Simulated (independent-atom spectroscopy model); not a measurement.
**K₂OsBr₆: neutron scattering length density**

Material: K₂OsBr₆, density 4.546 g/cm³ (from a cell in the Crystallography Open Database). Calculated from tabulated bound coherent scattering lengths (real part) and cross sections, with absorption scaled as 1/v; nuclear scattering only.

Wavelength 1 Å.

```
Scattering length density                                : 2.15 × 10⁻⁶ Å⁻²
Critical q                                               : 0.0104 Å⁻¹
Absorption coefficient                                   : 0.125 cm⁻¹
Incoherent coefficient                                   : 0.00527 cm⁻¹
N × coherent cross section (no crystal structure)        : 0.192 cm⁻¹
1/e length, absorption and incoherent                    : 76.5 mm
X-ray scattering length density at Cu Kα (rₑNΣf₁, Henke) : 32.6 × 10⁻⁶ Å⁻²
```
